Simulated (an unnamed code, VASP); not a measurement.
**MoSe2 in VASP and in the unnamed code**

The input INCAR:

```
SYSTEM = MoSe2
PREC = Accurate
ENCUT = 520
EDIFF = 1E-6
ISMEAR = 0
SIGMA = 0.02
LREAL = .False.
LASPH = .True.
NELM = 100
ALGO = Fast
ISIF = 2
LWAVE = .False.
LCHARG = .False.
LDIPOL = .True.
IDIPOL = 3
DIPOL = 0.5 0.5 0.500
GGA = PE
IVDW = 12
NBANDS = 20
```

File KPOINTS:

```
Automatic mesh
0
Gamma
  9 9 1
  0 0 0
```

Contents of POSCAR:

```
MoSe2
1.0
    3.2823170138      0.0000000000      0.0000000000
   -1.6411585069      2.8425699172      0.0000000000
    0.0000000000      0.0000000000     32.6970428959
Se Mo
2 1
Direct
    0.3333333333      0.6666666667      0.4487716619
    0.3333333333      0.6666666667      0.5512283381
    0.6666666667      0.3333333333      0.5000000000
```

Input for the unnamed code:

```yaml
crystal:
  lattice:
    - [3.2823180806, 0.0, 0.0]
    - [-1.6411590403, 2.8425708411, 0.0]
    - [0.0, 0.0, 32.6970437812]
  atoms:
    - { symbol: Se, position: [0.3333333333, 0.6666666667, 0.4487716738] }
    - { symbol: Mo, position: [0.6666666667, 0.3333333333, 0.5] }
    - { symbol: Se, position: [0.3333333333, 0.6666666667, 0.5512283262] }
  periodic: [true, true, false]
basis:
  ecutwfc: 420
kpoints:
  mp_grid: { grid: [9, 9, 1] }
  band_path: { path: [VBM, CBM], npoints: 2 }
hamiltonian:
  xc: pbe
  dispersion: d3bj
scf:
  occupations: { method: gaussian, width: 0.02 }
output:
  forces: true
  stress: true
  eigenvalues: true
```

Alike in both runs: task single point; functional PBE; dispersion D3(BJ); k mesh 9 × 9 × 1; occupations gaussian, width 0.02 eV; no spin polarisation.

|  | VASP | unnamed code |
| --- | --- | --- |
| version | VASP 6.6.1 | unnamed code |
| potentials or method | VASP PAW PBE potentials, release 64 (Se, Mo_sv) | scalar-relativistic, plane waves, PAW |
| plane-wave cutoff (eV) | 520 | 420 |
| valence electrons in the cell | 26 | 46 |

VASP gave:

```
gap on the k mesh at the Fermi level (eV) : 1.56
least direct gap on the mesh (eV)         : 1.56
rms of the force components (eV/Å)        : 0.017
```

Task: What did the unnamed code give for the same quantities?

Result: gap on the k mesh at the Fermi level (eV): 1.55; least direct gap on the mesh (eV): 1.55; rms of the force components (eV/Å): 0.000.

The functional is the same, so the differences come from potentials, cutoffs and numerics. The two sets of potentials don't hold the same shells in valence.

As with any semilocal functional, this PBE gap is likely too small.
